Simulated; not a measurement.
Structures of LiBi: which is lowest?

Plane-wave DFT with scalar-relativistic PAW potentials, cutoff 420 eV, Γ-centred meshes chosen by cell and gap, Gaussian smearing with energies taken to zero width. Every cell was relaxed (cell and atoms) in a run of its own, within the symmetry of its start. Functional: PBEsol.

Relaxed structures (starts from databases or built by putting these elements on another compound's sites):
A. Fd-3m, 4 atoms in the computed cell, a = 7.463 Å; sites (symmetry × multiplicity) Li -43m × 8, Bi -43m × 8; start: built
B. P4/mmm, 2 atoms in the computed cell, a = 3.297 Å, c = 4.269 Å; sites (symmetry × multiplicity) Li 4/mmm × 1, Bi 4/mmm × 1; start: database

Q: Rank them by energy. Could pressure change the order?

A:
| structure | group | E − E(lowest) (meV/atom) | V (Å³/atom) | gap on mesh (eV) |
| --- | --- | --- | --- | --- |
| B | P4/mmm | 0.0 | 23.20 | 0.00 |
| A | Fd-3m | 191 | 25.98 | 0.00 |

B is lowest, 191 meV/atom under A. The lowest is also the densest of these, so pressure wouldn't bring one of the others in at first order. Other structures may lie lower than all of these, and vibrations aren't counted.

Spin-orbit coupling is left out, which matters for the bands of heavy elements. For Tl, Pb and Bi spin-orbit coupling shifts energies too.

Timing: of two timed runs behind this (PBEsol cell relaxation; inputs of 2 to 4 atoms), the shorter took 5.1 s of wall time and the longer 25 s, on one thread of AMD EPYC 9R45 (Zen 5), where recorded. Some hosts were shared, so the times are rough. The program was a development build.
